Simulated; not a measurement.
## PbO2: the effect of functional

The system is PbO2.

```
Pb O
1.0
     0.00000    2.75499    2.75499
     2.75499    0.00000    2.75499
     2.75499    2.75499    0.00000
Pb O
1 2
Direct
  0.00000 0.00000 0.00000
  0.75000 0.75000 0.75000
  0.25000 0.25000 0.25000
```

The cell comes from a database or a generator and needn't be the stable form of this composition.

The cell isn't the ideal one: volume scaled by 1.06.

Alike in all runs:

| Quantity | Value |
| --- | --- |
| Program | unnamed code |
| Task | single point |
| Potentials or basis | all-electron LAPW, scalar-relativistic |
| Basis error allowed | 0.002 eV/atom |
| k mesh | 9 × 9 × 9 |
| Occupations | fermi-dirac, width 0.05 eV |
| Spin | no spin polarisation |

| functional | cutoff | pressure (GPa) |
| --- | --- | --- |
| LDA | 278 eV (chosen from the basis error) | ? |
| PBEsol | 278 eV (chosen from the basis error) | -11.9 |
| r2SCAN | 279 eV (chosen from the basis error) | -13.1 |

Question: What does the run with functional LDA give?

Answer: Pressure -15.9 GPa.

Runs at the PBE level aren't shown here.

Wall times with 3 atoms in the input: LDA single point, 6.6 s; PBEsol single point, 7 s; r2SCAN single point, 8.4 s. They ran on 2 threads of Intel Xeon Platinum 8259CL (Skylake/Cascade Lake). This isn't a like-for-like benchmark. The hosts were shared, so the times are rough. The program was a development build.
